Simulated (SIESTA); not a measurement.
The system is CdAu.

```
Au Cd
1.0
     3.32000    0.00000    0.00000
     0.00000    3.32000    0.00000
     0.00000    0.00000    3.32000
Au Cd
1 1
Cartesian
  0.0000 0.0000 0.0000
  1.6600 1.6600 1.6600
```

```yaml
Program: SIESTA 5.4.2
Task: single point
Functional: PBE
Potentials_or_basis: PseudoDojo 0.4 standard (PBE files)
Basis: DZP (energy shift 0.003 Ry; two zetas on semicore shells)
Grid_cutoff: 800 Ry
Energy_shift: 0.003 Ry
k_mesh: 8 × 8 × 8
Occupations: fermi-dirac, width 0.05 eV
Spin: no spin polarisation
```

On this cell: pressure 6.3 GPa; largest force zero by symmetry; band gap on the k mesh none (metal or under the smearing width).

The same run follows on a disturbed copy (atoms moved at random, drawn with an rms of 0.05 Å):

```
Au Cd
1.0
     3.32000    0.00000    0.00000
     0.00000    3.32000    0.00000
     0.00000    0.00000    3.32000
Au Cd
1 1
Cartesian
  0.0511 -0.0115 0.0026
  1.7141 1.7098 1.6586
```

What changes?

The energy (extrapolated to zero smearing) moves by +4.9 meV/atom; pressure 6.5 GPa; largest force 0.324 eV/Å; band gap on the k mesh none (metal or under the smearing width).

Forces on the atoms (eV/Å):
```
Au   0.016  0.321 -0.022
Cd  -0.016 -0.322  0.022
```

Stress tensor (GPa, compression positive):
```
 6.52  0.02  0.00
 0.02  6.33 -0.03
 0.00 -0.03  6.51
```

Caveats: short orbitals over semicore shells can move pressures by several GPa; the basis of atomic orbitals isn't converged, which shifts pressures, moduli and gaps.

Run times: two timed runs behind this (PBE single point; inputs of 2 atoms) took 33 s of wall time each, on one thread of Arm Neoverse V2. Launch command of the longer: `siesta CdAu.fdf > CdAu.out 2>&1`. The hosts were shared, so the times are rough.
